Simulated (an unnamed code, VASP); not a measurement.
## One calculation of WSe2 (nc), two programs

```
W Se
1.0
     3.29000    0.00000    0.00000
    -1.64500    2.84922    0.00000
     0.00000    0.00000   12.97000
W Se
2 4
Direct
  0.33333 0.66667 0.25000
  0.66667 0.33333 0.75000
  0.33333 0.66667 0.62100
  0.66667 0.33333 0.12100
  0.33333 0.66667 0.87900
  0.66667 0.33333 0.37900
```

Alike in both runs: task relaxation of cell and atoms; functional PBE; dispersion D3(BJ); k mesh 9 × 9 × 2; occupations gaussian, width 0.02 eV; no spin polarisation.

```csv
,VASP,unnamed code
version,VASP 6.6.1,unnamed code
potentials or method,"VASP PAW PBE potentials, release 64 (W_sv, Se)","scalar-relativistic, plane waves, norm-conserving pseudopotentials"
plane-wave cutoff (eV),600,1170
valence electrons in the cell,52,92
```

```tsv
	VASP	unnamed code	unnamed code less VASP
gap on the k mesh at the Fermi level, each at its own relaxed structure (eV)	0.99	0.99	-0.007
relaxed volume (Å³/atom)	19.88	19.84	-0.045
relaxed cell length with the largest relative difference (Å)	12.796	12.781	-0.0151
energy change over the relaxation (meV/atom)	-2	-2	0.0
```

The two sets of potentials don't hold the same shells in valence.

Caveats: spin-orbit coupling is left out, which moves the levels of the heavy elements; an odd mesh through Γ misses points on the zone boundary, where band edges often lie. PBE gaps usually lie below the measured ones, often by a third to a half.

Run times:

- unnamed code: 228 s of wall time on 2 threads of an AMD EPYC (Zen 3), started by `dft run input.yaml --threads 2 --pin off --max-ram 5120MiB --backend cpu --events-out ev --progress --plain --runs-dir out`.

Each time is that of a single run on a host shared with other jobs, which can slow it. The unnamed code's time covers its whole relaxation, of 8 steps. The unnamed code was a development build.
